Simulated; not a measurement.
Input and command of a calculation (plane waves; scalar-relativistic PAW potentials unless the input names others):

```yaml
crystal:
  lattice:
    - [4.7673922188, 0.0, 0.0]
    - [0.0, 5.1478977763, 0.0]
    - [0.0, 0.0, 3.1560255933]
  atoms:
    - { symbol: B, position: [0.0, 0.0, 0.0] }
    - { symbol: B, position: [0.5, 0.5, 0.5] }
    - { symbol: Pd, position: [0.2559324855, 0.3429776532, 0.0] }
    - { symbol: Pd, position: [0.7440675145, 0.6570223468, 0.0] }
    - { symbol: Pd, position: [0.7559324855, 0.1570223468, 0.5] }
    - { symbol: Pd, position: [0.2440675145, 0.8429776532, 0.5] }
basis:
  ecutwfc: 420
kpoints:
  mp_grid: { grid: [8, 8, 12] }
hamiltonian:
  xc: pbe
scf:
  occupations: { method: gaussian, width: 2.0 }
  max_iter: 50
output:
  forces: true
  eigenvalues: true
  stress: true
```

```bash
dft run input.yaml --threads 1 --pin off --max-ram 2560MiB --backend cpu --events-out ev --progress --plain --runs-dir out
```

Abridged log:
```
band count auto-derived: 56 (N_el = 78.0; filled up to band 39; 47 by the electrons, moments and atoms)
Pseudopotentials: kind: paw
Pseudopotential: B, paw, valence charge 3, recommended cutoff 420 eV (normal)
Pseudopotential: Pd, paw, valence charge 18, recommended cutoff 420 eV (normal)
Functional definition: PBE
Crystal: 6 atoms, lattice volume = 77.455 Å³
Basis set: ecut = 420 eV, 1501 PW (Γ), exchange–correlation on 64×72×48 points (8 copies of the dense FFT grid, shifted against one another)
Bands: 56, of which v1, the nominal top of the filled ones, is band 39 counted from 1 (38 counted from 0)
Symmetry: 8 space group operations
Space group: Pnnm (ITA 58), of the structure as read, at distance tolerance 4.3e-5 Å
k-points: 175 of 768
Initial density: superposition of atomic densities (neutral atoms: chi_scale 0, normalization atom), corrected by the library's trained network
Initial wavefunctions: pseudopotential atomic-orbital guess
Functional: x = pbe(κ = 0.804, μ = 0.21951497), c = pbe(β = 0.06672455)
SCF iter   1: F=—  HF=-28206.913822 eV  |F-HF|=—  |Δ(HF+E_count)|=         —  Δρ=1.12e-2  dr2=1.06e-1  ethr=1.77e-3  ⟨swp⟩=5.5  Hψ=37595  notcnv=0
SCF iter   2: F=—  HF=-28206.899126 eV  |F-HF|=—  |Δ(HF+E_count)|=   1.47e-2  Δρ=6.24e-3  dr2=3.72e-2  ethr=1.36e-4  ⟨swp⟩=1.0  Hψ=11375  notcnv=0
SCF iter   3: F=—  HF=-28206.890839 eV  |F-HF|=—  |Δ(HF+E_count)|=   8.29e-3  Δρ=8.07e-4  dr2=6.15e-4  ethr=4.77e-5  ⟨swp⟩=1.2  Hψ=10242  notcnv=0
SCF iter   4: F=—  HF=-28206.890723 eV  |F-HF|=—  |Δ(HF+E_count)|=   1.16e-4  Δρ=1.71e-4  dr2=2.22e-5  ethr=7.88e-7  ⟨swp⟩=2.5  Hψ=14177  notcnv=0
SCF iter   5: F=—  HF=-28206.890679 eV  |F-HF|=—  |Δ(HF+E_count)|=   4.40e-5  Δρ=4.58e-5  dr2=2.06e-6  ethr=2.84e-8  ⟨swp⟩=2.7  Hψ=14588  notcnv=0
SCF iter   6: F=—  HF=-28206.890679 eV  |F-HF|=—  |Δ(HF+E_count)|=   1.22e-7  Δρ=1.33e-5  dr2=1.66e-7  ethr=2.65e-9  ⟨swp⟩=2.1  Hψ=13653  notcnv=0
SCF iter   7: F=-28206.890679 eV  HF=-28206.890679 eV  |F-HF|=1.48e-9  |Δ(HF+E_count)|=   1.38e-8  Δρ=2.78e-6  dr2=4.73e-9  ethr=1.28e-10  ⟨swp⟩=8.3  Hψ=35492  notcnv=0
SCF 1 converged in 7 iterations: F = -28206.890679 eV  dr2 = 4.73e-9
SCF converged after 7 iterations
Free energy (F): -28206.890679 eV
Harris-Foulkes:  -28206.890679 eV  (|F-HF|=1.48e-9)
Internal energy: -28201.938490 eV  (E = F + TS)
E sigma→0 (E₀):  -28204.414584 eV
Entropy (-TS):   -4.952189 eV (-825.365 meV/atom)
Fermi energy:    17.543404 eV
--- Forces (eV/Å), atoms counted from 1 ---
  atom   1  B      0.00000000     0.00000000     0.00000000
  atom   2  B      0.00000000     0.00000000     0.00000000
  atom   3  Pd    -0.14210411    -0.06833976     0.00000000
  atom   4  Pd     0.14210411     0.06833976     0.00000000
  atom   5  Pd    -0.14210411     0.06833976     0.00000000
  atom   6  Pd     0.14210411    -0.06833976     0.00000000
--- Stress (GPa, compression-positive) ---
        6.305511       0.000000       0.000000
        0.000000       6.074700       0.000000
        0.000000       0.000000       6.775083
  P = ⅓ Tr σ = 6.3851 GPa (63.851 kbar)
```

**Question.** What is wrong with this input?

**Answer.** The fault is a smearing of electronvolts (scf.occupations: {"method": "gaussian", "width": 0.1} → {"method": "gaussian", "width": 2.0}, the first being the value of the sound run). Setting it back cures it. The run converged all the same, with an energy at zero smearing 77.88 meV/atom above the reference's, pressure 6.39 GPa, largest force 0.158 eV/Å, no gap on the mesh, so convergence alone doesn't show that an input is right. A reference run from the same start on usual settings converged with pressure 0.01 GPa, largest force 0.001 eV/Å, no gap on the mesh.

It took 22 s on 1 thread of Intel(R) Xeon(R) Platinum 8488C (Sapphire Rapids), on a shared host, peak memory 0.81 GiB.